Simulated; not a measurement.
Na2Te:

```
CELL_PARAMETERS angstrom
0.00000 3.65700 3.65700
3.65700 0.00000 3.65700
3.65700 3.65700 0.00000
ATOMIC_POSITIONS crystal
Te 0.00000 0.00000 0.00000
Na 0.75000 0.75000 0.75000
Na 0.25000 0.25000 0.25000
```

Base run:

| Item | Value |
| --- | --- |
| Program | unnamed code |
| Functional | LDA |
| Potentials or basis | all-electron LAPW, scalar-relativistic |
| Cutoff | 132 eV (chosen from the basis error) |
| Basis error allowed | 0.002 eV/atom |
| k mesh | 6 × 6 × 6 |
| Occupations | fermi-dirac, width 0.05 eV |
| Spin | no spin polarisation |

Its results: band gap on the k mesh 1.84 eV, direct; pressure -1.6 GPa.

**Question.** The run is repeated on the same cell with these changes: functional from LDA to PBEsol. What comes out?

**Answer.** Band gap on the k mesh 1.95 eV, direct; pressure -0.5 GPa.

PBEsol binds less tightly than LDA, so the same cell stands under more pressure.

Caveats: spin-orbit coupling is left out, which moves the levels of the heavy elements.

Wall times with 3 atoms in the input: LDA band structure, 4.2 s; PBEsol band structure, 4.3 s. They ran on 2 threads of Arm Neoverse V1. Each time covers all that its run computed. The hosts were shared with other jobs. The program was a development build.
